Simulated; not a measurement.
Runs of the program on LaTe. The structure is cubic, space group Fm-3m (No. 225). Conventional cell: a = 6.436 Å, b = 6.436 Å, c = 6.436 Å, α = 90.00°, β = 90.00°, γ = 90.00°. Around La (site symmetry m-3m) lie 6 Te at 3.22 Å. Te (site symmetry m-3m) is surrounded by 6 La at 3.22 Å.

| task | level | potentials or basis | spin | cell | cutoff (eV) | smearing | other keys | gap on the mesh (eV) | pressure (GPa) |
| --- | --- | --- | --- | --- | --- | --- | --- | --- | --- |
| ladder of functionals | exchange-only PBE | JTH PAW | collinear, ferromagnetic start | as given | 840 | gaussian 0.01 eV | hamiltonian.pseudopotentials = kind paw, source jth | none | (a) |
| single point | PBE | built-in PAW | off | as given | 420 | fermi-dirac 0.05 eV | - | none | 1.4 |
| atomic charges | revPBE | built-in PAW | SOC, no magnetisation | as given | 420 | gaussian 0.15 eV | scf.mixing.preconditioner = kerker_dos | none | 2.5 |
| single point | PBE | built-in PAW | off | atoms moved at random, drawn with an rms of 0.05 Å | 420 | fermi-dirac 0.05 eV | - | none | 1.4 |

Alike in all rows: k mesh 7 × 7 × 7.

Q: Fill in the values left out.

A: (a) 10.5.

Caveats: the PAW data sets come from PBE, with cores solved anew for the run's functional, which leaves a small shift of forces and pressure (some runs).

A k mesh can miss the band edges, and rows without SOC leave out spin-orbit coupling on La, Te.

A gap of «none» marks a metal or a gap under the smearing width.

The runs don't all hold the same shells in valence.

Cost: 4 timed runs behind this (inputs of 2 atoms) took 1.3 to 23 s of wall time each, on one thread of Arm Neoverse V1 or Intel Xeon at 2.3 GHz. Launch command of the longest: `dft run input.yaml --threads 1 --pin off --max-ram 2560MiB --backend cpu --events-out ev --progress --plain --runs-dir out`. The hosts were shared, and the program was a development build.
